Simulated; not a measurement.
## How much do the gradients of LiBH16O10 depend on the method?

Cell: a computed structure from the Materials Project (it need not be an observed phase).

```
Li B H O
1.0
     6.01718    0.00000    0.00000
    -0.11522    6.49843    0.00000
    -0.03160   -3.14398    5.84349
Li B H O
1 1 16 10
Direct
  0.28439 0.32331 0.66317
  0.70794 0.65396 0.33516
  0.55580 0.99557 0.01389
  0.77608 0.31040 0.24992
  0.70707 0.01260 0.54859
  0.78616 0.74763 0.08715
  0.04344 0.55297 0.52977
  0.04510 0.95811 0.44153
  0.04283 0.44698 0.02312
  0.38985 0.54822 0.18446
  0.29899 0.61571 0.51382
  0.29939 0.89196 0.38560
  0.77754 0.97108 0.88027
  0.19514 0.22460 0.97848
  0.22145 0.83641 0.86209
  0.21605 0.98873 0.14063
  0.67874 0.41733 0.83400
  0.67974 0.39082 0.58136
  0.72213 0.00741 0.03232
  0.61351 0.32421 0.67658
  0.26999 0.98697 0.99693
  0.45922 0.66293 0.33221
  0.18810 0.37032 0.96293
  0.19055 0.58512 0.61204
  0.18912 0.01473 0.40737
  0.79562 0.60567 0.10517
  0.78888 0.46757 0.38410
  0.79557 0.87566 0.52133
```

Sites (sets of like atoms) are named by element and the number of their first atom in this list.

First run. Method: Kohn–Sham DFT, PBE, plane waves and PAW, scalar-relativistic, 420 eV cutoff, Γ-centred 4×4×4 k-points, Fermi–Dirac smearing 0.02 eV.

```csv
site,atom,V_zz (10²¹ V/m²),η
H9,9,2.89,0.11
H11,11,2.66,0.13
H13,13,3.69,0.09
H18,18,2.88,0.13
O19,19,-12.26,0.93
O20,20,-12.05,0.86
O21,21,-10.80,0.95
O22,22,10.42,0.88
O23,23,-11.41,0.94
O24,24,-11.37,0.88
O25,25,-11.10,0.90
O26,26,11.05,0.93
O27,27,10.61,0.92
O28,28,11.23,0.69
```

Second run. The same atoms and settings, except that the functional is r2SCAN and the cutoff is 500 eV.

Task: What does the second run give?

Result: 

| site | atom | V_zz | η | change of V_zz |
| --- | --- | --- | --- | --- |
| H9 | 9 | 2.80 | 0.12 | -0.09 |
| H11 | 11 | 2.57 | 0.14 | -0.09 |
| H13 | 13 | 3.61 | 0.10 | -0.08 |
| H18 | 18 | 2.78 | 0.13 | -0.10 |
| O19 | 19 | -12.73 | 0.91 | -0.47 |
| O20 | 20 | -12.44 | 0.85 | -0.39 |
| O21 | 21 | -11.20 | 0.94 | -0.40 |
| O22 | 22 | 10.74 | 0.86 | +0.32 |
| O23 | 23 | -11.80 | 0.92 | -0.39 |
| O24 | 24 | -11.75 | 0.87 | -0.38 |
| O25 | 25 | -11.50 | 0.89 | -0.40 |
| O26 | 26 | 11.43 | 0.91 | +0.38 |
| O27 | 27 | 10.93 | 0.89 | +0.32 |
| O28 | 28 | 11.56 | 0.69 | +0.33 |

The largest change of V_zz is on O19, from -12.26 to -12.73. In per cent, |V_zz| changes by -3 to -2 on H, +3 to +4 on O (all sites that start above 0.5). The table leaves out 14 of the 28 sites, with |V_zz| up to 3.43; their tensors move by 0.10 at most along any direction. The statements above cover all sites.

The lattice is static: at room temperature water may turn and average the couplings of its hydrogen.
For the second run: The largest force is 0.6 eV/Å, so the atoms aren't at the calculated equilibrium and relaxing them would move these values.

Cost: of two timed runs behind this (inputs of 28 atoms), the shorter needed 86 s of wall time and the longer 3 min, on one thread of Arm Neoverse V1. Launch command: `dft run input.yaml --threads 1 --pin off --max-ram 2560MiB --backend cpu --events-out ev --progress --plain --runs-dir out`. The hosts were shared with other jobs. The program was a development build.
